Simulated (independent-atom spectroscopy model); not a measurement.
BaP₂Ru₂: electron backscattering and penetration

Material: BaP₂Ru₂, density 6.647 g/cm³ (from a DFT-relaxed cell). Monte Carlo simulation with 6000 electron tracks, free-atom Dirac elastic cross sections and the Joy-Luo stopping power; no straggling, secondaries or channelling.

Beam tilt 60° from the normal.

```
beam (keV)  backscatter coefficient  mean exit energy / beam energy  depth holding 99 % of tracks (nm)  median deposition depth (nm)  radius holding 90 % of exits (nm)
        10                     0.54                            0.79                                420                           110                                250
        25                     0.56                            0.81                               1900                           500                               1100
        30                     0.55                            0.81                               2500                           660                               1500
```

Run: 1.5 s of CPU time on 1 thread of Intel(R) Xeon(R) Processor @ 2.60GHz (shared host), peak memory 0.87 GiB.
